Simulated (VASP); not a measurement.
KNbO3:

```xyz
5
Lattice="4.0292 0.0000 0.0000 0.0000 4.0292 0.0000 0.0000 0.0000 4.0292" Properties=species:S:1:pos:R:3 pbc="T T T"
Nb    2.0146    2.0146    2.0146
K     0.0000    0.0000    0.0000
O     2.0146    2.0146    0.0000
O     2.0146    0.0000    2.0146
O     0.0000    2.0146    2.0146
```

Measurements of this composition are mostly on another form, of space group No. 38.

```yaml
Program: VASP 6.6.1
Task: relaxation of cell and atoms
Functional: BLYP
Potentials_or_basis: VASP PAW PBE potentials, release 64 (Nb_sv, K_sv, O)
Cutoff: 600 eV
k_mesh: 5 × 5 × 5
Occupations: fermi-dirac, width 0.05 eV
Spin: no spin polarisation
```

At the start: pressure 4.3 GPa; volume 13.08 Å³/atom.

Question: Where does the relaxation end?

Answer: Over 3 steps the energy falls by 4.3 meV/atom and the volume is 13.41 Å³/atom (+2.5 %); space group Pm-3m (No. 221, to 0.05 Å).

The path:
```csv
step,energy change (eV),largest force (eV/Å),pressure (GPa),volume (Å³)
1,0.0000,0.0000,4.27,65.41
2,0.0004,0.0000,-3.96,68.77
3,-0.0214,0.0000,-0.04,67.05
```

Final structure:
```yaml
crystal:
  lattice:
    - [4.06262, 0.00000, 0.00000]
    - [0.00000, 4.06262, 0.00000]
    - [0.00000, 0.00000, 4.06262]
  atoms:
    - { symbol: Nb, position: [0.50000, 0.50000, 0.50000] }
    - { symbol: K, position: [0.00000, 0.00000, 0.00000] }
    - { symbol: O, position: [0.50000, 0.50000, 0.00000] }
    - { symbol: O, position: [0.50000, 0.00000, 0.50000] }
    - { symbol: O, position: [0.00000, 0.50000, 0.50000] }
```

Caveat: the PAW data sets were made with another functional, which shifts forces and pressure a little.

Time and hardware: the BLYP cell relaxation behind this (5 atoms in its input) took 74 s (wall time) on one MPI rank of Intel Xeon Platinum 8488C (Sapphire Rapids). Launch command: `mpirun -np 1 vasp_std > vasp.out`. The host was shared with other jobs, which can slow a run.
